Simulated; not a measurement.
# CuNi (P-6m2): equation of state

Aim: energy against volume of CuNi in PBE, for its equilibrium volume and stiffness.

Program: an electronic-structure code. These are calculated values, not measurements. Logs are shortened: lines on timing, memory, paths and dates and some standing lists are left out, and cuts for length are marked.

## (1) The structure

It takes space group P-6m2 (No. 187, hexagonal). Conventional cell: a = 2.472 Å, b = 2.472 Å, c = 4.100 Å, α = 90.00°, β = 90.00°, γ = 120.00°. Cu (site symmetry -6m2) has 6 Cu at 2.47 Å and 6 Ni at 2.50 Å as nearest neighbours. Ni (site symmetry -6m2) is surrounded by 6 Ni at 2.47 Å and 6 Cu at 2.50 Å.

The cell comes from a database or a generator and needn't be the stable form of this composition.

## (2) Equation of state, PBE, collinear spin, ferromagnetic start

Potentials or basis: all-electron LAPW, scalar-relativistic.

This step only gathers the single runs of the series.

Results:

```
Equilibrium volume                        : 11.34 Å³/atom
Bulk modulus at fixed shape and positions : 171 GPa
Pressure derivative of the bulk modulus   : 4.9
```

Energy against volume, from the lowest point:
```tsv
volume (Å³/atom)	energy (meV/atom)
10.194	75.59
10.411	47.54
10.628	26.69
10.845	12.27
11.062	3.58
11.279	0.00
11.496	0.99
```

Caveat: the cell was scaled at fixed shape and fractional positions, which overstates the stiffness of a crystal with free parameters, most of all of layers and chains; the starting moments weren't kept.

A run of the PBE equation of state behind this (2 atoms in its input) took 5.9 min of wall time on 2 threads of Arm Neoverse V2. The host was shared, so the time is rough. The program was a development build.
